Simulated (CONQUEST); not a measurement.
Crystal: TiC.

```
CELL_PARAMETERS angstrom
3.06279 0.00000 0.00000
0.00000 3.06279 0.00000
0.00000 0.00000 4.33144
ATOMIC_POSITIONS crystal
Ti 0.00000 0.00000 0.00000
Ti 0.50000 0.50000 0.50000
C 0.00000 0.00000 0.50000
C 0.50000 0.50000 0.00000
```

The cell is a database's computed one.

* Program: CONQUEST 1.3
* Task: single point
* Functional: PBEsol
* Potentials or basis: PseudoDojo NC PBEsol, DZP, grid cutoff 150 Ha
* k mesh: 9 × 9 × 6
* Occupations: fermi-dirac, width 0.05 eV
* Spin: no spin polarisation

On this cell: pressure -4.9 GPa; largest force zero by symmetry; band gap on the k mesh none (metal or under the smearing width).

The same run follows on a disturbed copy (atoms moved at random, drawn with an rms of 0.05 Å):

```
Ti C
1.0
     3.06279    0.00000    0.00000
     0.00000    3.06279    0.00000
     0.00000    0.00000    4.33144
Ti C
2 2
Direct
  0.49463 0.48027 0.50181
  0.99463 0.98027 0.00181
  0.01009 0.98848 0.49591
  0.51009 0.48848 0.99591
```

**Question.** What does the disturbed cell give?

**Answer.** The energy (extrapolated to zero smearing) moves by +8.6 meV/atom; pressure -4.3 GPa; largest force 0.597 eV/Å; band gap on the k mesh none (metal or under the smearing width).

Forces in eV/Å, atoms in the order of the input:
```
Ti   0.482  0.248 -0.250
Ti   0.482  0.248 -0.250
C   -0.470 -0.242  0.256
C   -0.470 -0.242  0.256
```

Caveats: the box holds several primitive cells, so bands are folded and the points are those of the box's own zone; the basis of atomic orbitals isn't converged, which shifts pressures, moduli and gaps; the run breaks the cell's symmetry a little (some runs).

Two timed runs behind this (PBEsol single point) needed 6.1 min of wall time each, on one thread of Intel Xeon Platinum 8259CL (Skylake/Cascade Lake). Launch command: `OMP_NUM_THREADS=1 Conquest`. The hosts were shared with other jobs.
